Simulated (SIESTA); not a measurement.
Crystal: CuO.

```
CELL_PARAMETERS angstrom
4.16094 0.00000 0.00000
0.00000 4.16094 0.00000
0.00000 0.00000 3.88764
ATOMIC_POSITIONS crystal
Cu 0.97755 0.98817 0.96033
Cu 0.03967 0.52611 0.51817
Cu 0.48116 0.99342 0.50592
O 0.01104 0.50282 0.97548
O 0.46136 0.98875 0.98674
O 0.02922 0.00073 0.55336
```

The cell comes from a database or a generator and needn't be the stable form of this composition.

Base run:

- Program: SIESTA 5.4.2
- Functional: vdW-DF-C09
- Potentials or basis: PseudoDojo 0.4 standard (PBE files)
- Basis: DZP (energy shift 0.003 Ry; two zetas on semicore shells)
- Grid cutoff: 800 Ry
- Energy shift: 0.003 Ry
- k mesh: 7 × 7 × 7
- Occupations: fermi-dirac, width 0.05 eV
- Spin: no spin polarisation

Its results: band gap on the k mesh none (metal or under the smearing width); pressure 12.5 GPa; largest force 10.464 eV/Å.

**Question.** After a change of settings the same cell gave: band gap on the k mesh none (metal or under the smearing width); pressure 21.0 GPa; largest force 11.067 eV/Å. Which change was it?
A. functional from vdW-DF-C09 to vdW-DF-cx
B. functional from vdW-DF-C09 to VV10
C. functional from vdW-DF-C09 to optB88-vdW
D. functional from vdW-DF-C09 to vdW-DF

**Answer.** B.

Caveats: short orbitals over semicore shells can move pressures by several GPa; the potentials were made for another functional, which shifts forces and pressure; the basis of atomic orbitals isn't converged, which shifts pressures, moduli and gaps; an odd number of electrons without spin polarisation forces a metal; a magnetic or distorted state may lie lower; the run has no spin polarisation; semilocal functionals often make such compounds metallic where correlation or magnetic order opens a gap, which also shifts bond lengths.

Runs at the PBE level aren't shown here.

Cost: 6 timed runs behind this (inputs of 6 atoms) needed 2.5 to 2.8 min of wall time each (median 2.7 min), on one thread of Arm Neoverse V1. Of these: VV10 single point, 2.5 min; optB88-vdW single point, 2.6 min; vdW-DF-C09 single point, 2.8 min; vdW-DF single point, 2.8 min; vdW-DF-cx single point, 2.8 min. This isn't a like-for-like benchmark. The hosts were shared with other jobs.
